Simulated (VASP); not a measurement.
A run of VASP 6.6.1:

Contents of INCAR:

```
ALGO     = Fast           # electronic algorithm
EDIFF    = 1E-6           # SCF threshold, eV
ENCUT    = 520            # plane-wave cutoff, eV
GGA      = PE             # functional
ISIF     = 2              # what is computed and relaxed
ISMEAR   = 0              # smearing method
LASPH    = T              # aspherical terms in the spheres
LCHARG   = F              # write CHGCAR
LREAL    = F              # projectors in reciprocal space
LWAVE    = F              # write WAVECAR
NBANDS   = 16             # bands
NELM     = 100            # most SCF steps
PREC     = Accurate       # precision mode
SIGMA    = 0.05           # smearing width, eV
```

File KPOINTS:

```
k-points
0
Gamma
  10 10 10
```

The input POSCAR:

```
InP
1.0
   -0.6350808465      2.6498200837      2.6498200837
    2.6498200837     -0.6350808465      2.6498200837
    2.6498200837      2.6498200837     -0.6350808465
In P
1 1
Direct
    0.0000000000      0.0000000000      0.0000000000
    0.7500000000      0.7500000000      0.7500000000
```

Potentials or basis: VASP PAW PBE potentials, release 64 (In_d, P).

Command:

```console
$ cat potpaw_PBE.64/In_d/POTCAR potpaw_PBE.64/P/POTCAR > POTCAR
$ mpirun -np 1 vasp_std > vasp.out
```

Hardware: 1 thread of AMD EPYC 9R45 96-Core Processor (Zen 5) (shared host).

Task: How long does it take, and how much memory?

Result: Wall time 58 s on 1 thread of AMD EPYC 9R45 96-Core Processor (Zen 5), with other jobs on the host, peak memory 0.19 GiB. Counts: scf iterations 18, k points 116.
